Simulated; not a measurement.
The system is ScS.

```
CELL_PARAMETERS angstrom
0.00000 2.58300 2.58300
2.58300 0.00000 2.58300
2.58300 2.58300 0.00000
ATOMIC_POSITIONS crystal
Sc 0.50000 0.50000 0.50000
S 0.00000 0.00000 0.00000
```

```yaml
Program: an electronic-structure code
Task: relaxation of cell and atoms
Functional: SVWN5
Potentials_or_basis: built-in PAW
Cutoff: "420 eV (not typed: the program's choice for these potentials)"
k_mesh: 9 × 9 × 9
Occupations: fermi-dirac, width 0.05 eV
Spin: no spin polarisation
```

At the start: volume 17.23 Å³/atom.

**Question.** How do energy, volume and symmetry change on relaxing?

**Answer.** It ends after 4 steps and the volume is 16.55 Å³/atom (-4.0 %); space group Fm-3m (No. 225, to 0.05 Å).

The path:
| step | energy change (eV) | largest force (eV/Å) | volume (Å³) |
| --- | --- | --- | --- |
| 1 | 0.0000 | 0.0000 | 34.47 |
| 2 | -0.0195 | 0.0000 | 32.94 |
| 3 | -0.0198 | 0.0000 | 33.11 |
| 4 | -0.0197 | 0.0000 | 33.11 |

Final structure:
```
CELL_PARAMETERS angstrom
0.00000 2.54852 2.54852
2.54852 0.00000 2.54852
2.54852 2.54852 0.00000
ATOMIC_POSITIONS crystal
Sc 0.50000 0.50000 0.50000
S 0.00000 0.00000 0.00000
```

Caveat: the plane-wave basis is chosen anew once the cell has moved, so the energies of steps on either side of that aren't comparable; the PAW data sets come from PBE, with cores solved anew for the run's functional, which leaves a small shift of forces and pressure.

Run time: the SVWN5 cell relaxation behind this (2 atoms in its input) needed 1.8 s of wall time on 2 threads of Arm Neoverse V2, with a peak memory of 0.3 GiB. Launch command: `dft run input.yaml --threads 2 --pin off --max-ram 5120MiB --backend cpu --events-out ev --progress --plain --runs-dir out`. The host was shared, so the time is rough. The program was a development build.
